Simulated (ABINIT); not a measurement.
TiPd:

```
Pd Ti
1.0
     3.18000    0.00000    0.00000
     0.00000    3.18000    0.00000
     0.00000    0.00000    3.18000
Pd Ti
1 1
Direct
  0.00000 0.00000 0.00000
  0.50000 0.50000 0.50000
```

Base run:

| Quantity | Value |
| --- | --- |
| Program | ABINIT 10.8.3 (patched build) |
| Functional | LDA |
| Potentials or basis | JTH PAW LDA v2.0 |
| Cutoff | 626 eV |
| k mesh | 8 × 8 × 8 |
| Occupations | fermi-dirac, width 0.05 eV |
| Spin | no spin polarisation |

Its results: band gap on the k mesh none (metal or under the smearing width); pressure -11.2 GPa.

Task: The run is repeated on the same cell with these changes: k mesh from 8 × 8 × 8 to 3 × 3 × 3. What comes out?

Result: Band gap on the k mesh none (metal or under the smearing width); pressure -12.4 GPa.

Caveats: some runs use coarse meshes.

Not every run made on this cell is shown here.

Wall times with 2 atoms in the input: LDA single point, 6.7 s; LDA band structure, 81 s. They ran on one thread of Arm Neoverse V1. Launch command: `abinit run.abi > log 2>&1`. Each time covers all that its run computed. The hosts were shared, so the times are rough.
